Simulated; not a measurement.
**How much do the gradients of AlN with oxygen replacing N depend on the method?**

Cell: a supercell of AlN (wurtzite type, P6_3mc) built from a structure deposited in the COD, with the ions relaxed around the defect (PBE).

Space group P3m1 (No. 156); a = 6.2260, c = 9.9620 Å, γ = 120.00°.

| site | Wyckoff | site symmetry | x | y | z |
| --- | --- | --- | --- | --- | --- |
| Al1 | 1a | 3m. | 0.0000 | 0.0000 | 0.9912 |
| Al2 | 1a | 3m. | 0.0000 | 0.0000 | 0.4999 |
| Al3 | 3d | .m. | 0.9992 | 0.4996 | 0.9995 |
| Al4 | 3d | .m. | 0.0004 | 0.5002 | 0.5012 |
| Al9 | 3d | .m. | 0.1696 | 0.8304 | 0.2518 |
| Al10 | 3d | .m. | 0.1674 | 0.8325 | 0.7489 |
| Al15 | 1c | 3m. | 0.6667 | 0.3333 | 0.2513 |
| Al16 | 1c | 3m. | 0.6667 | 0.3333 | 0.7504 |
| O | 1a | 3m. | 0.0000 | 0.0000 | 0.1845 |
| N18 | 1a | 3m. | 0.0000 | 0.0000 | 0.6915 |
| N19 | 3d | .m. | 0.9993 | 0.4996 | 0.1906 |
| N20 | 3d | .m. | 0.9988 | 0.4994 | 0.6913 |
| N25 | 3d | .m. | 0.1668 | 0.8332 | 0.4413 |
| N26 | 3d | .m. | 0.1672 | 0.8327 | 0.9404 |
| N31 | 1c | 3m. | 0.6667 | 0.3333 | 0.4416 |
| N32 | 1c | 3m. | 0.6667 | 0.3333 | 0.9412 |

One atom of each set is listed.

First run. Method: Kohn–Sham DFT, PBE, plane waves and PAW, scalar-relativistic, collinear spin, 420 eV cutoff, Γ-centred 4×4×2 k-points, Fermi–Dirac smearing 0.01 eV. Start moments as typed (μB): 1 on each O, none on the rest.

| site | V_zz (10²¹ V/m²) | η |
| --- | --- | --- |
| Al1 | 3.53 | 0.00 |
| Al2 | 0.38 | 0.00 |
| Al4 | 0.30 | 0.83 |
| Al9 | 2.41 | 0.16 |
| Al15 | 0.021 | 0.03 |
| Al16 | 0.52 | 0.00 |
| O | -0.10 | 0.00 |
| N18 | 0.15 | 0.00 |
| N19 | 0.57 | 0.23 |
| N20 | -0.095 | 0.42 |
| N25 | 0.42 | 0.26 |
| N26 | 0.11 | 0.78 |
| N31 | -0.14 | 0.00 |
| N32 | -0.12 | 0.00 |

Second run. The same atoms and settings, except that the functional is r2SCAN and the cutoff is 500 eV.

**Question.** Given the first result, estimate the second.

**Answer.** 

```json
{"site": "Al1", "V_zz": "3.52", "η": "0.00", "change of V_zz": "-0.01"}
{"site": "Al2", "V_zz": "0.37", "η": "0.00", "change of V_zz": "-0.01"}
{"site": "Al4", "V_zz": "0.32", "η": "0.82", "change of V_zz": "+0.02"}
{"site": "Al9", "V_zz": "2.42", "η": "0.17", "change of V_zz": "+0.01"}
{"site": "Al15", "V_zz": "0.028", "η": "0.00", "change of V_zz": "+0.01"}
{"site": "Al16", "V_zz": "0.53", "η": "0.00", "change of V_zz": "+0.01"}
{"site": "O", "V_zz": "-0.14", "η": "0.00", "change of V_zz": "-0.04"}
{"site": "N18", "V_zz": "0.15", "η": "0.00", "change of V_zz": "0.00"}
{"site": "N19", "V_zz": "0.62", "η": "0.21", "change of V_zz": "+0.05"}
{"site": "N20", "V_zz": "-0.10", "η": "0.46", "change of V_zz": "-0.01"}
{"site": "N25", "V_zz": "0.45", "η": "0.23", "change of V_zz": "+0.03"}
{"site": "N26", "V_zz": "0.11", "η": "0.65", "change of V_zz": "0.00"}
{"site": "N31", "V_zz": "-0.16", "η": "0.00", "change of V_zz": "-0.02"}
{"site": "N32", "V_zz": "-0.13", "η": "0.00", "change of V_zz": "-0.01"}
```

The largest change of V_zz is on N19, from 0.57 to 0.62. The table leaves out 2 of the 16 sites, with |V_zz| up to 0.73; their tensors move by 0.01 at most along any direction. The statements above cover all sites.

The defect repeats with the cell of 32 atoms, so it feels its images: sites between two images don't show the values beside a lone defect, and zeros or small values of η there can come from the images' arrangement. Al and N carry a gradient in the pure host already, so the values there aren't the defect's effect alone. The defect cell has no gap above 0.1 eV on its mesh, so the values can hang on the smearing and the k-mesh. The start moments die out, and the run ends without spin.
For the first run: The centre was started off its lattice site, so that it could distort. The cell keeps the host's lattice, where the PBE pressure is 6 GPa.
For the second run: The program didn't check the stability of this electronic state in full, so a lower one may lie near. With these PAW files V_zz is typically within 2 to 3 % of all-electron values, but misses above 10 % occur on Al.

Of two timed runs behind this (inputs of 32 atoms), the shorter took 57 s of wall time and the longer 2.8 min, on 4 threads of Arm Neoverse V2. Launch command: `dft run input.yaml --threads 4 --pin off --max-ram 8192MiB --backend cpu --events-out ev --progress --plain --runs-dir out`. The machines were shared with other jobs. The program was a development build.
